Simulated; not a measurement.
Runs of the program on Al2O3. The structure is monoclinic, space group C2/c (No. 15). Conventional cell: a = 8.867 Å, b = 5.740 Å, c = 5.146 Å, α = 90.00°, β = 115.17°, γ = 90.00°. Al (site symmetry 1) is surrounded by 5 O at 1.78 to 2.02 Å. O (site symmetry 1) is surrounded by 3 Al at 1.78 to 1.89 Å. O (site symmetry 2) has 4 Al at 1.88 to 2.02 Å as nearest neighbours. The cell comes from a database or a generator and needn't be the stable form of this composition.

| task | level | cell | k mesh | cutoff (eV) | gap on the mesh (eV) | pressure (GPa) | relaxed volume (Å³/atom) | largest force (eV/Å) |
| --- | --- | --- | --- | --- | --- | --- | --- | --- |
| relaxation of cell and atoms | RPBE+D3(BJ) | relaxed | 6 × 6 × 6 | 420 | 4.97 | 0.0 | 11.00 | - |
| relaxation of cell and atoms | r2SCAN+rVV10 | relaxed | 6 × 6 × 6 | 500 | 5.38 | 0.0 | 11.45 | 0.01 |
| relaxation of cell and atoms | PBE | relaxed | 6 × 6 × 6 | 420 | (a) | 0.0 | (b) | - |
| single point | PBE | as given | 8 × 8 × 8 | 420 | 4.60 | 0.7 | - | 0.05 |
| single point | PBE | as given | 6 × 6 × 6 | 500 | 4.60 | 0.7 | - | 0.05 |

Alike in all rows: potentials or basis built-in PAW; no spin polarisation; smearing fermi-dirac 0.05 eV.

Task: Fill in the values left out.

Result: (a) 4.59; (b) 11.97.

Caveats: the plane-wave basis is chosen anew once the cell has moved, so the energies of steps on either side of that aren't comparable (some runs); the PAW data sets come from PBE, with cores solved anew for the run's functional, which leaves a small shift of forces and pressure (some runs).

A k mesh can miss the band edges.

Run times: 5 timed runs behind this (inputs of 10 atoms) needed 5.2 to 61 s of wall time each (median 30 s), on 4 threads of Arm Neoverse V2. Of these: PBE single point (2 runs), 5.2 to 9.6 s each; PBE cell relaxation, 30 s; RPBE+D3(BJ) cell relaxation, 55 s. Launch command: `dft run input.yaml --threads 4 --pin off --max-ram 11264MiB --backend cpu --events-out ev --progress --plain --runs-dir out`. Each time covers all that its run computed. The hosts were shared, and the program was a development build.
